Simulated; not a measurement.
MnAu:

```
CELL_PARAMETERS angstrom
3.18872 0.00000 0.00000
0.00000 3.18872 0.00000
0.00000 0.00000 3.30986
ATOMIC_POSITIONS crystal
Au 0.00000 0.00000 0.00000
Mn 0.50000 0.50000 0.50000
```

The cell comes from a database or a generator and needn't be the stable form of this composition.

Base run:

```yaml
Program: an electronic-structure code
Functional: PBE
Potentials_or_basis: all-electron LAPW, scalar-relativistic
Cutoff: 248 eV (chosen from the basis error)
Basis_error_allowed: 0.001 eV/atom
k_mesh: 8 × 8 × 8
Occupations: fermi-dirac, width 0.05 eV
Spin: collinear spin, ferromagnetic start
Starting_moments: "[0.0, 4.0] μB"
```

Its results: pressure -1.5 GPa; net moment 4.11 μB per cell; site moments Au +0.06; Mn +4.00 μB.

Problem. The run is repeated on the same cell with these changes: functional from PBE to PBEsol. What comes out?

Solution. Pressure -7.8 GPa; net moment 4.11 μB per cell; site moments Au +0.07; Mn +3.99 μB.

PBEsol binds more tightly than PBE, so the same cell stands under less pressure.

Wall time of the runs with 2 atoms in the input: PBEsol band structure, 40 s; PBE band structure, 42 s. They ran on 2 threads of Arm Neoverse V1. This isn't a like-for-like benchmark. The hosts were shared, so the times are rough. The program was a development build.
